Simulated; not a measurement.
The cell is a database entry far from equilibrium at this level of theory, probably a faulty or high-pressure entry; it serves as a test geometry alone. The listed cell was then made from it by scaling, straining or moving an atom.

An input for WN: DFT, PBE, all-electron PAW with datasets made for the crystal, scalar-relativistic.

```yaml
crystal:
  lattice:
    - [0.0, 2.0988584768, 2.0988584768]
    - [2.0988584768, 0.0, 2.0988584768]
    - [2.0988584768, 2.0988584768, 0.0]
  atoms:
    - { symbol: W, position: [0.0, 0.0, 0.0] }
    - { symbol: "N", position: [0.5, 0.5, 0.5] }
kpoints:
  mp_grid: { grid: [14, 14, 14] }
scf:
  occupations: { method: fermi_dirac, width: 0.08 }
hamiltonian:
  xc: pbe
  pseudopotentials: { kind: all_electron, datasets: crystal }
output:
  forces: true
  stress: true
  eigenvalues: true
  efg: { contact_densities: true }
```

The results part of the log:

```
SCF 1 converged in 9 iterations: F = -440691.407391 eV  dr2 = 2.93e-9
  Residual-converged pass: ⟨swp⟩=3.1  Hψ=2949  notcnv=0  max |occ|·‖R‖ = 5.1e-6 eV (tolerance 5.3e-6 eV)  dr2=3.06e-9  dr2_onsite=1.24e-9  max |Δocc| = 5.5e-8
  greatest PAW one-centre occupation: 0.995 electrons in one spin orbital (limit 2), on the W atom at site 0 (counted from 0), in its partial waves of l = 0
SCF converged after 9 iterations
Free energy (F): -440691.407391 eV
Harris-Foulkes:  -440691.407391 eV  (|F-HF|=2.33e-9)
Internal energy: -440691.382426 eV  (E = F + TS)
E sigma→0 (E₀):  -440691.394909 eV
Entropy (-TS):   -0.024965 eV (-12.483 meV/atom)
Past the cutoff: the bands carry plane waves up to 1.75 times it, of which those up to 1.5 times it add -0.000304 eV an atom, each by itself; the spheres take 0.000115 eV an atom off the energy for waves past 1.75 times it
By the cutoff:   a pressure is off by up to 0.007 GPa (1.2 times the spheres' own share and the shells' term, over an atom's volume, and 0.004 GPa: a bound that held against runs at twice the plane waves)
Past the cutoffs: a stress includes 0.0069 GPa for waves and charges beyond them, in addition to the slope of what the spheres take
In the spheres:  the bands' charges fall short by 1.5e-6 e at most (sound up to 1e-3), those of shells solved beside the bands by 3.4e-8 e (sound up to 5e-4)
Fermi energy:    31.349769 eV
--- Per-component energies (eV) ---
  The terms above E_closure are by the made datasets' own strengths, without shells solved beside the bands.
--- Forces (eV/Å), atoms counted from 1 ---
  atom   1  W     -0.00000000     0.00000000    -0.00000000
  atom   2  N      0.00000000    -0.00000000    -0.00000000
  max |Σ_I F_I| component: 9.53e-30 eV/Å
--- Stress (GPa, compression-positive) ---
       49.326326      -0.000000       0.000000
       -0.000000      49.326326       0.000000
        0.000000      -0.000000      49.326326
  P = ⅓ Tr σ = 49.3263 GPa (493.263 kbar)
  It holds what live shells' own plane waves past their cutoff add
--- PAW observables at the nuclei: V_zz in 10²¹ V/m², potentials from the cell's mean, atoms counted from 1 ---
  atom   1  W  V_zz =    +0.000000   η = 0.0000   by run symmetry: forbidden
            electrostatic potential = -14822.117066 V   contact ρ = 8817593.921269 e/Å³
  atom   2  N  V_zz =    +0.000000   η = 0.0000   by run symmetry: forbidden
            electrostatic potential = -534.209554 V   contact ρ = 1413.492782 e/Å³
--- Band table (eV; the first three rows and the last of 104) ---
  k-point 0: bands = ["-44.3626", "-8.3609", "-8.3609", "-8.3609", "10.9532", "26.8567", "26.8567", "26.8567", "27.7493", "27.7493", "27.7493", "29.9983", "29.9983", "33.6356"]
  k-point 1: bands = ["-44.3591", "-8.4140", "-8.3658", "-8.3658", "11.0991", "25.9956", "26.2108", "26.2108", "28.0067", "28.0067", "28.2583", "30.6904", "30.6904", "33.9994"]
  k-point 2: bands = ["-44.3493", "-8.5602", "-8.3793", "-8.3793", "11.5171", "24.6123", "25.1491", "25.1491", "28.4991", "28.4991", "28.7977", "32.1481", "32.1481", "34.9046"]
  k-point 103: bands = ["-44.2677", "-9.0165", "-8.9014", "-8.7203", "13.1465", "22.6706", "23.3620", "23.3811", "29.4135", "31.0485", "33.8202", "34.7518", "35.4300", "41.7691"]
```

Run time: the run behind this (2 atoms in its input) took 8 s (wall time) on one thread (processor not recorded). The program was a development build.
